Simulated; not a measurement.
What strain does to SrHfO3 (Pm-3m)

A 5-atom cell of SrHfO3 started from a crystallographic database, relaxed with r2SCAN. It is cubic, Pm-3m (No. 221); conventional cell a = 4.118 Å, 13.97 Å³ an atom. Around Sr lie 12 O at 2.91 Å; around Hf lie 6 O at 2.06 Å; around O lie 2 Hf at 2.06 Å and 4 Sr at 2.91 Å.

The axes x, y and z are those of this cell:
```
Sr Hf O
1.0
     4.11806    0.00000    0.00000
     0.00000    4.11806    0.00000
     0.00000    0.00000    4.11806
Sr Hf O
1 1 3
Direct
  0.50000 0.50000 0.50000
  0.00000 0.00000 0.00000
  0.50000 0.00000 0.00000
  0.00000 0.50000 0.00000
  0.00000 0.00000 0.50000
```

Unstrained: The PBE gap is indirect, 3.819 eV (R to Γ), below the direct gap of 4.012 eV at Γ. The r2SCAN gap is indirect, 4.371 eV (R to Γ), below the direct gap of 4.587 eV at Γ. With HSE06 the valence top lies at R and the conduction bottom at Γ, 5.358 eV higher; the smallest vertical gap, at Γ, is 5.650 eV. Meshes: PBE 6×6×6, r2SCAN 6×6×6, HSE06 4×4×4. Strains are changes of length per length. After each strain the atoms were relaxed again with r2SCAN within the symmetry that the strain leaves, so tilts or polar shifts that break it weren't tested; points keep the names that they have in the unstrained zone. The values are computed, spin-unpolarised, and not measurements.

Changes of the least gap in eV (an overlap counts as a negative gap):
```csv
strain,volume change (%),space group,PBE,r2SCAN,HSE06,"energy rise, r2SCAN (meV/atom)"
"biaxial -5.21 % in x and y, z held",-10.1,P4/mmm,-0.083,-0.033,+0.023,126.2
isotropic -5.91 % on every length,-16.7,Pm-3m,-0.020,+0.044,+0.173,291.9
uniaxial -4.95 % along y,-4.9,P4/mmm,-0.189,-0.149,-0.100,47.0
```

Biaxial -5.21 % in x and y, z held. PBE: the gap goes from 3.819 to 3.736 eV (-0.083 eV); it turns from indirect (R → Γ) to direct (Γ). r2SCAN: the gap goes from 4.371 to 4.338 eV (-0.033 eV); it turns from indirect (R → Γ) to direct (Γ). HSE06: the gap goes from 5.358 to 5.381 eV (+0.023 eV). Stress change with r2SCAN, compression positive: xx +32.00, yy +32.00, zz +9.80 GPa.

Isotropic -5.91 % on every length. HSE06: the gap goes from 5.358 to 5.531 eV (+0.173 eV); it turns from indirect (R → Γ) to direct (Γ). Stress change with r2SCAN, compression positive: xx +47.05, yy +47.05, zz +47.05 GPa.

Uniaxial -4.95 % along y, other directions held. PBE: the gap goes from 3.819 to 3.630 eV (-0.189 eV); it turns from indirect (R → Γ) to direct (Γ). r2SCAN: the gap goes from 4.371 to 4.222 eV (-0.149 eV); it turns from indirect (R → Γ) to direct (Γ). HSE06: the gap goes from 5.358 to 5.258 eV (-0.100 eV). Stress change with r2SCAN, compression positive: xx +4.29, yy +23.81, zz +4.29 GPa.

No spin-orbit coupling is included; it can move band edges with weight on the heavy atoms by tenths of an eV.

The meshes of the hybrids are coarse, so their gaps aren't converged to the digits shown.

Wall times with 5 atoms in the input: PBE single point (4 runs), 1.1 to 2.4 s each; r2SCAN single point (4 runs), 2.4 to 4.3 s each; HSE06 single point (4 runs), 22 to 30 s each. They ran on 4 threads of Arm Neoverse V1. Launch command: `dft run input.yaml --threads 4 --pin off --max-ram 4608MiB --backend cpu --events-out ev --progress --plain --runs-dir out`. The times give a sense of scale, and aren't a controlled comparison. The hosts were shared with other jobs. The program was a development build.
